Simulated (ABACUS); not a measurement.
**SnSb under changes of volume**

One of the cells (28.793 Å³/atom); the others are scaled copies at fixed shape and fractional positions:

```
Sb Sn
1.0
     0.00000    3.06500    3.06500
     3.06500    0.00000    3.06500
     3.06500    3.06500    0.00000
Sb Sn
1 1
Direct
  0.50000 0.50000 0.50000
  0.00000 0.00000 0.00000
```

Measurements of this composition are mostly on another form, of space group No. 166.

* Program: ABACUS 3.10.1
* Functional: PBE
* Potentials or basis: PseudoDojo NC SR 0.4.1 PBE standard
* Cutoff: 1361 eV
* Density cutoff: 5442 eV
* Basis: TZDP LCAO (the cutoffs set its grid)
* k mesh: 8 × 8 × 8
* Occupations: fermi-dirac, width 0.05 eV
* Spin: no spin polarisation

| volume (Å³/atom) | energy over the lowest point (meV/atom) | pressure (GPa) |
| --- | --- | --- |
| 27.066 | 45.95 | 6.1 |
| 27.642 | 27.06 | 4.5 |
| 28.217 | ? | ? |
| 28.793 | 4.91 | 1.8 |
| 29.369 | 0.54 | 0.7 |
| 29.945 | 0.00 | -0.3 |
| 30.521 | 2.59 | -1.2 |

**Question.** What does the run at 28.217 Å³/atom give?

**Answer.** Energy over the lowest point 13.66 meV/atom; pressure 3.1 GPa.

Worked out: A Birch-Murnaghan fit of order 3 (a polynomial in V^(-2/3)) to the other rows has its minimum at 29.76 Å³/atom with B0 = V·E''(V) = 49 GPa and B' = 5.5. It gives 13.58 meV/atom at 28.217 Å³/atom, against the run's 13.66, and -dE/dV = 3.0 GPa, against 3.1.

Energies are extrapolated to zero smearing.

Caveats: the atomic orbitals were generated for these runs and aren't a published set; the basis of atomic orbitals isn't converged, which shifts pressures, moduli and gaps.

Run times: 7 timed runs behind this (PBE equation of state; inputs of 2 atoms) took 11 to 13 s of wall time each (median 12 s), on 4 MPI ranks of Intel Xeon at 2.6 GHz (Ice Lake). Launch command: `OMP_NUM_THREADS=1 mpirun -np 4 abacus > log`. The hosts were shared with other jobs.
